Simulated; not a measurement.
**LaB₂Rh₂C, one cell by several methods**

```
La B Rh C
1.0
    -1.95224    1.95224    5.17988
     1.95224   -1.95224    5.17988
     1.95224    1.95224   -5.17988
La B Rh C
1 2 2 1
Direct
  0.00000 0.00000 0.00000
  0.35503 0.35503 0.00000
  0.64497 0.64497 0.00000
  0.25000 0.75000 0.50000
  0.75000 0.25000 0.50000
  0.50000 0.50000 0.00000
```

Atoms are numbered in the order listed.

The cell is the one relaxed in the Materials Project (mp-6794), not relaxed further here; entries there can be hypothetical.

Spin polarisation is left out, and whether a magnetic state lies lower isn't shown here.

No spin–orbit coupling, which matters for the heavy atoms here.

All numbers are computed: DFT, PBE, PAW with the program's default frozen-core files, scalar-relativistic; DFT, PBE, all-electron PAW with datasets made for the crystal, scalar-relativistic; DFT, PBE, all-electron LAPW, scalar-relativistic.

For PAW: a Γ-centred 10×10×10 k mesh, Fermi–Dirac smearing of 0.05 eV, cutoff 420 eV, no spin polarisation. The crystal-made all-electron datasets (AE datasets) take a cutoff of 460 eV at this cell. LAPW targets a basis error of 0.5 meV/atom. The runs share mesh, smearing and spin set-up. Plane-wave (PAW) pressures include the program's estimate of the Pulay term.

Stress and pressure are positive in compression.

No spin–orbit coupling: at heavy atoms the gradients can be off by tens of per cent for that reason.

In a metal, gradients converge slowly with the k mesh: the values move by tens of per cent from one mesh to another, at times in sign, so only the comparison on one mesh counts.

Levels count from the Fermi level.

```
                             quantity     PAW  AE datasets    LAPW
                       pressure (GPa)   -1.02        -1.00   -1.00
                      stress xx (GPa)   -1.20        -1.17   -1.17
                      stress zz (GPa)   -0.65        -0.67   -0.67
                force on B2, z (eV/Å)  -0.093       -0.088  -0.088
       highest filled level at P (eV)  -0.601       -0.601  -0.601
         lowest empty level at P (eV)   1.182        1.183   1.183
       highest filled level at S (eV)  -0.426       -0.426  -0.426
         lowest empty level at S (eV)   1.856        1.857   1.857
      highest filled level at S0 (eV)  -0.426       -0.426  -0.426
        lowest empty level at S0 (eV)   1.856        1.857   1.857
field gradient Vzz at La1 (10²¹ V/m²)    2.39         2.36       –
 field gradient Vzz at B2 (10²¹ V/m²)   -1.51        -1.55       –
field gradient Vzz at Rh4 (10²¹ V/m²)   10.14        10.46       –
 field gradient Vzz at C6 (10²¹ V/m²)   -2.59        -2.79       –
```

PAW's pressure differs from the LAPW value by about 0.01 GPa or less.

Timing: 3 timed runs behind this (inputs of 6 atoms) needed 57 s to 5.9 min of wall time each, on 2 threads (processor not recorded). Launch command: `dft run input.yaml --threads 2 --pin off --max-ram 6144MiB --backend cpu --events-out ev --progress --plain --runs-dir out`. The program was a development build.
